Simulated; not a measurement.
Crystal: MoN2.

```
CELL_PARAMETERS angstrom
5.36471 -1.86900 0.00000
5.36471 1.86900 0.00000
-1.58576 0.00000 3.87321
ATOMIC_POSITIONS crystal
Mo 0.61685 0.61685 0.30784
Mo 0.38315 0.38315 0.69216
N 0.58500 0.58500 0.84491
N 0.41501 0.41501 0.15509
N 0.83340 0.83340 0.55653
N 0.16659 0.16659 0.44347
```

The cell comes from a database or a generator and needn't be the stable form of this composition.

```yaml
Program: an electronic-structure code
Task: single point
Functional: PBEsol
Potentials_or_basis: built-in PAW
Cutoff: "420 eV (not typed: the program's choice for these potentials)"
k_mesh: 8 × 8 × 7
Occupations: fermi-dirac, width 0.05 eV
Spin: no spin polarisation
```

On this cell: pressure -9.6 GPa; largest force 0.551 eV/Å; band gap on the k mesh none (metal or under the smearing width).

The same run follows on a disturbed copy (atoms moved at random, drawn with an rms of 0.05 Å):

```
Mo N
1.0
     5.36471   -1.86900    0.00000
     5.36471    1.86900    0.00000
    -1.58576    0.00000    3.87321
Mo N
2 4
Direct
  0.61752 0.61980 0.31318
  0.37475 0.39020 0.69008
  0.57382 0.59311 0.84434
  0.41434 0.41894 0.16859
  0.82709 0.83466 0.55104
  0.16166 0.17737 0.46074
```

Question: What does the disturbed cell give?

Answer: The energy (extrapolated to zero smearing) moves by +14.2 meV/atom; pressure -11.3 GPa; largest force 1.282 eV/Å; band gap on the k mesh none (metal or under the smearing width).

Forces in eV/Å, atoms in the order of the input:
```
Mo  -0.333 -0.004 -0.641
Mo  -0.181  0.032  0.890
N   -0.339 -0.073  0.776
N    0.743  0.044 -1.044
N    0.160  0.132  0.563
N   -0.050 -0.131 -0.544
```

Stress tensor (GPa, compression positive):
```
 -8.64   0.33   0.70
  0.33  -9.92   0.55
  0.70   0.55 -15.38
```

Caveats: the PAW data sets come from PBE, with cores solved anew for the run's functional, which leaves a small shift of forces and pressure.

Timing: of two timed runs behind this (PBEsol single point; inputs of 6 atoms), the shorter needed 14 s of wall time and the longer 44 s, on one thread of Intel Xeon at 2.3 GHz. Launch command: `dft run input.yaml --threads 1 --pin off --max-ram 3584MiB --backend cpu --events-out ev --progress --plain --runs-dir out`. The hosts were shared, and the program was a development build.
